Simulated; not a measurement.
Runs of the program on CuS. The structure is cubic, space group F-43m (No. 216). The conventional cell has a = 5.160 Å, b = 5.160 Å, c = 5.160 Å, α = 90.00°, β = 90.00°, γ = 90.00°. Cu (site symmetry -43m) has 4 S at 2.23 Å as nearest neighbours. Around S (site symmetry -43m) lie 4 Cu at 2.23 Å. Measurements of this composition are mostly on another form, of space group No. 194.

| screening (1/Å) | gap on the mesh (eV) | pressure (GPa) |
| --- | --- | --- |
| 0.1 | none | 0.9 |
| 0.15 | none | (b) |
| 0.6 | none | 2.4 |
| 0.3 | none | (a) |
| 0.2 | none | 1.2 |
| 0.4 | none | 1.9 |

Alike in all rows: task single point; level HSE06 form with a typed share of exact exchange; potentials or basis built-in PAW; no spin polarisation; cell as given; k mesh 5 × 5 × 5; cutoff (eV) 420; smearing fermi-dirac 0.05 eV; the mesh is coarse, so values aren't converged.

Estimate the missing entries.

(a) 1.6; (b) 1.0.

Caveats: all runs use coarse meshes; the run has no spin polarisation; the PAW data sets come from PBE, with cores solved anew for the run's functional, which leaves a small shift of forces and pressure; the thresholds are loose for stress.

A gap of «none» marks a metal or a gap under the smearing width.

Timing: 6 timed runs behind this (inputs of 2 atoms) needed 8.9 to 10 s of wall time each (median 9.8 s), on 2 threads of Intel Xeon 6975P-C (Granite Rapids). Launch command: `dft run input.yaml --threads 2 --pin off --max-ram 5632MiB --backend cpu --events-out ev --progress --plain --runs-dir out`. The hosts were shared with other jobs. The program was a development build.
